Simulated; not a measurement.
Runs of the program on Bi. It takes space group P2/m (No. 10, monoclinic). The conventional cell has a = 3.238 Å, b = 3.222 Å, c = 6.444 Å, α = 90.00°, β = 90.72°, γ = 90.00°. Bi (site symmetry m) is surrounded by 6 Bi at 3.22 to 3.24 Å. This isn't the form of Bi at room conditions, which is rhombohedral.

```csv
task,level,cutoff (eV),pressure (GPa),V0 of scaled cells (Å³/atom),B0 (GPa),largest force (eV/Å)
equation of state,PBEsol,-,-,(c),(a),-
equation of state,LDA,-,-,32.55,57,-
band structure,LDA,189,(b),-,-,0.02
band structure,PBEsol,188,-0.4,-,-,0.01
equation of state,r2SCAN,-,-,34.33,51,-
```

Alike in all rows: potentials or basis all-electron LAPW, scalar-relativistic; no spin polarisation; cell as given; k mesh 8 × 8 × 4; smearing fermi-dirac 0.05 eV; basis error allowed 0.001 eV/atom.

Fill in the values left out.

(a) 54; (b) -1.7; (c) 33.34.

Caveats: the cell was scaled at fixed shape and fractional positions, which overstates the stiffness of a crystal with free parameters, most of all of layers and chains (some runs).

Time and hardware: 5 timed runs behind this (inputs of 2 atoms) took 23 s to 2.9 min of wall time each (median 2.4 min), on one thread of Intel Xeon Platinum 8488C (Sapphire Rapids). The hosts were shared, and the program was a development build.
